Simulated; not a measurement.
**CrTe₂: a prediction, then the measurements**

All numbers below come from DFT PBE+D3(BJ), scalar-relativistic, plane waves, PAW.

Cutoff 420 eV; k points 12×12×8 on the computed 3-atom cell (Γ-centred); Gaussian smearing, width 0.10 eV; collinear spin from starting moments 2.85 -0.14 -0.14 μB.

Relaxed structure, symmetry kept:

```
CELL_PARAMETERS angstrom
3.74840 0.00000 0.00000
-1.87420 3.24621 0.00000
0.00000 0.00000 5.93410
ATOMIC_POSITIONS crystal
Cr 0.00000 0.00000 0.50000
Te 0.33333 0.66667 0.23794
Te 0.66667 0.33333 0.76206
```

```json
{
 "Space group": "P-3m1 (No. 164)",
 "Volume per atom": "24.07 Å³",
 "Kohn–Sham band gap": "none (metal)",
 "Density of states at the Fermi level": "1.45 states/eV per cell",
 "Löwdin character within 0.5 eV of the Fermi level": "Te 5p 53 %, Cr 3d 41 %",
 "Bader charges (e)": "Cr (1 in the cell) 0.79, Te (2 in the cell) -0.39",
 "Total moment": "2.40 μB per cell",
 "Site moments (μB; atoms counted from 1 over the whole cell)": "Cr (atom 1) 2.59, Te (atom 2) -0.13, Te (atom 3) -0.13"
}
```

Spin-orbit coupling is left out, which matters for the bands of heavy elements. The cell holds one magnetic atom, so it can only be ferromagnetic; an antiferromagnetic order may lie lower.

Only this magnetic start was tried.

**Measured values to compare with.**

From “Room-temperature intrinsic ferromagnetism in epitaxial CrTe2 ultrathin films”, 2021, pmc:8093203, for a bulk crystal of CrTe2: lattice constant a 3.79 Å.

A measured lattice constant a of CrTe2 is 3.79 Å (quoted in the paper above); the calculated 3.748 Å misses it by -1.1 %. The measured value has few digits, which limits the comparison. The calculation is for 0 K without zero-point motion. The calculated magnetic order may not be the real one, and cell, gap and energy hang on it, so these differences aren't the functional's alone.

Cost: 1 run of about 2 core-minutes, on Arm Neoverse V1 (shared hosts).